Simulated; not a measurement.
## CrTe2 (P-3m1): electronic heat capacity from the density of states

Computed with DFT PBE+D3(BJ), scalar-relativistic, plane waves, PAW.

Settings: cutoff 420 eV, Γ-centred mesh 12×12×8 on the computed 3-atom cell, Gaussian smearing of 0.10 eV; collinear spin from starting moments 2.85 -0.14 -0.14 μB.

Relaxed cell: P-3m1, a = 3.748 Å, b = 3.748 Å, c = 5.934 Å, α = 90.00°, β = 90.00°, γ = 120.00°, 3 atoms in the primitive cell. Whether it is the stable form of this composition wasn't checked.

The density of states at the Fermi level is 1.453 states/eV in the cell of 3 atoms (1 formula unit; both spins, tetrahedra on a 18×18×12 mesh). The run ends with a moment of 2.40 μB a cell (largest on a site 2.59 μB), and the figure is for this state; a paramagnetic sample can have a quite different one. Another magnetic order, if the compound takes it, can change N(E_F) and the shape of the cell a good deal, and may open a gap, where γ is close to zero.

What Sommerfeld coefficient does this give?

Per formula unit N(E_F) = 1.453 states/eV. γ = (π²/3) k_B² N(E_F) N_A = 2.357 mJ/(mol K²) per state/eV, so γ = 3.4 mJ/(mol K²), a mole of formula units. This is the bare band result: a measured γ of the same phase and magnetic order is as a rule larger by a factor 1 + λ from phonons and spin fluctuations. N(E_F) at one energy is sensitive to the mesh where the density of states has sharp peaks.

Spin-orbit coupling is left out, which matters for the bands of heavy elements. The cell holds one magnetic atom, so it can only be ferromagnetic; an antiferromagnetic order may lie lower.

Only this magnetic start was tried.

Cost: 1 run of about 2 core-minutes, on Arm Neoverse V1 (shared hosts).